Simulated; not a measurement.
## Al2Pt under changes of volume

One of the cells (17.202 Å³/atom); the others are scaled copies at fixed shape and fractional positions:

```
CELL_PARAMETERS angstrom
0.00000 2.95500 2.95500
2.95500 0.00000 2.95500
2.95500 2.95500 0.00000
ATOMIC_POSITIONS crystal
Pt 0.00000 0.00000 0.00000
Al 0.75000 0.75000 0.75000
Al 0.25000 0.25000 0.25000
```

```yaml
Program: an electronic-structure code
Functional: r2SCAN
Potentials_or_basis: all-electron LAPW, scalar-relativistic
Cutoff: 236 eV (chosen from the basis error)
Basis_error_allowed: 0.002 eV/atom
k_mesh: 8 × 8 × 8
Occupations: fermi-dirac, width 0.05 eV
Spin: no spin polarisation
```

```tsv
volume (Å³/atom)	energy over the lowest point (meV/atom)	pressure (GPa)
16.170	28.16	9.6
16.514	11.53	5.9
16.858	2.42	2.7
17.202	0.00	-0.3
17.546	3.58	-2.9
17.890	?	?
18.234	26.39	-7.5
```

Question: What does the run at 17.890 Å³/atom give?

Answer: Energy over the lowest point 12.56 meV/atom; pressure -5.3 GPa.

Worked out: A Birch-Murnaghan fit of order 3 (a polynomial in V^(-2/3)) to the other rows has its minimum at 17.16 Å³/atom with B0 = V·E''(V) = 141 GPa and B' = 4.5. It gives 12.57 meV/atom at 17.890 Å³/atom, against the run's 12.56, and -dE/dV = -5.4 GPa, against -5.3.

Energies are extrapolated to zero smearing.

Cost: 7 timed runs behind this (r2SCAN single point; inputs of 3 atoms) took 8.9 to 10 s of wall time each (median 9.1 s), on 2 threads of Arm Neoverse V1. Launch command: `dft run input.yaml --threads 2 --pin off --max-ram 6144MiB --backend cpu --events-out ev --progress --plain --runs-dir out`. The hosts were shared, and the program was a development build.
